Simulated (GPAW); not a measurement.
Here is a GPAW 26.7.0 calculation.

Contents of run.py:

```python
from ase import Atoms
from ase.dft.bandgap import bandgap
from ase.io import write
from ase.units import GPa
from gpaw import GPAW, PW

atoms = Atoms(['Nb', 'B', 'B'],
              cell=[[3.086, 0.0, 0.0],
                    [-1.543, 2.6725543961, 0.0],
                    [0.0, 0.0, 3.306]],
              scaled_positions=[[0.0, 0.0, 0.0],
                                [0.6666666667, 0.3333333333, 0.5],
                                [0.3333333333, 0.6666666667, 0.5]],
              pbc=True)

calc = GPAW(mode=PW(800),
            xc='LDA',
            kpts={'size': (10, 10, 8), 'gamma': True},
            occupations={'name': 'fermi-dirac', 'width': 0.05},
            setups={'Nb': '5'},
            nbands=-12,
            convergence={'density': 1e-05, 'energy': 1e-05},
            maxiter=150,
            txt='gpaw.txt')
atoms.calc = calc
energy = atoms.get_potential_energy()
forces = atoms.get_forces()
stress = atoms.get_stress()
calc.write('gs.gpw')
write('result.traj', atoms)
print(f'Energy: {energy:.6f} eV')
print('Forces (eV/A):')
print(forces.round(4))
print('Stress (GPa):', (stress / GPa).round(3))
print('Fermi level:', round(calc.get_fermi_level(), 4), 'eV')
print(f'Gap: {bandgap(calc)[0]:.4f} eV, direct: {bandgap(calc, direct=True)[0]:.4f} eV')

path = atoms.cell.bandpath('GMKGALHA,LM,KH', npoints=80, eps=1e-4)
bs_calc = calc.fixed_density(kpts=path, symmetry='off', nbands=-20,
                             convergence={'bands': 'CBM+6.0', 'eigenstates': 1e-6}, txt='bands.txt')
bs = bs_calc.band_structure()
bs.write('bs.json')
print(f'Gap on the path: {bandgap(bs_calc)[0]:.4f} eV')
```

Potentials or basis: the program's PAW data sets (release 1.2.1) made for this functional, other valence, pw.

Launch:

```console
$ OMP_NUM_THREADS=1 python run.py
```

Question: What does it give for the pressure?

Answer: -1.2 GPa.

Question: Estimate the band gap along the path.

Answer: None (metal or under the smearing width).

Levels at the corners of the path, in eV from the Fermi level:
| point | band 3 | band 4 | band 5 | band 6 | band 7 | band 8 |
| --- | --- | --- | --- | --- | --- | --- |
| Γ | -4.36 | -4.36 | -3.12 | 1.24 | 1.24 | 3.12 |
| M | -5.29 | -4.53 | -4.22 | 0.30 | 1.96 | 2.60 |
| K | -8.58 | -3.82 | -3.82 | 0.10 | 0.10 | 1.13 |
| Γ | -4.36 | -4.36 | -3.12 | 1.24 | 1.24 | 3.12 |
| A | -1.88 | -1.88 | -1.80 | -1.80 | -1.21 | -1.21 |
| L | -6.32 | -5.87 | -3.44 | 2.10 | 2.97 | 3.95 |
| H | -6.28 | -4.38 | -4.38 | 2.20 | 4.74 | 4.74 |
| A | -1.88 | -1.88 | -1.80 | -1.80 | -1.21 | -1.21 |
| L | -6.32 | -5.87 | -3.44 | 2.10 | 2.97 | 3.95 |
| M | -5.29 | -4.53 | -4.22 | 0.30 | 1.96 | 2.60 |
| K | -8.58 | -3.82 | -3.82 | 0.10 | 0.10 | 1.13 |
| H | -6.28 | -4.38 | -4.38 | 2.20 | 4.74 | 4.74 |

Timing: the LDA band structure behind this (3 atoms in its input) needed 75 s of wall time on one thread of Arm Neoverse V1. The host was shared with other jobs.
